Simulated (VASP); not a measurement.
The system is EuGe2.

```xyz
3
Lattice="4.3583 0.0000 0.0000 -2.1791 3.7744 0.0000 0.0000 0.0000 4.2906" Properties=species:S:1:pos:R:3 pbc="T T T"
Eu    0.0000    0.0000    0.0000
Ge    0.0000    2.5162    2.0778
Ge    2.1791    1.2581    2.2128
```

The cell comes from a database or a generator and needn't be the stable form of this composition.

Base run:

* Program: VASP 6.6.1
* Functional: r2SCAN
* Potentials or basis: VASP PAW PBE potentials, release 64 (Eu, Ge_d)
* Cutoff: 520 eV
* k mesh: 5 × 5 × 5
* Occupations: tetrahedron
* Spin: collinear spin, ferromagnetic start
* Starting moments: [7.0, 0.0, 0.0] μB
* Hubbard terms: Eu f U = 4 eV

Its results: band gap on the k mesh none (metal or under the smearing width); pressure 0.8 GPa; net moment 7.02 μB per cell; site moments Eu +6.60; Ge -0.02 μB; largest force 0.075 eV/Å.

Task: The run is repeated on the same cell with these changes: hubbard terms from Eu f U = 4 eV to Eu f U = 8 eV. What comes out?

Result: Band gap on the k mesh none (metal or under the smearing width); pressure 1.9 GPa; net moment 7.06 μB per cell; site moments Eu +6.66; Ge -0.02 μB; largest force 0.063 eV/Å.

Caveats: the PAW data sets were made with another functional, which shifts forces and pressure a little; spin-orbit coupling is left out, which moves the levels of the heavy elements; tetrahedron occupations give inexact forces and stress in metals.

Cost: of two timed runs behind this (inputs of 3 atoms), the shorter needed 3.8 min of wall time and the longer 4.2 min, on one MPI rank of Intel Xeon Platinum 8488C (Sapphire Rapids). Launch command: `mpirun -np 1 vasp_std > vasp.out`. The hosts were shared, so the times are rough.
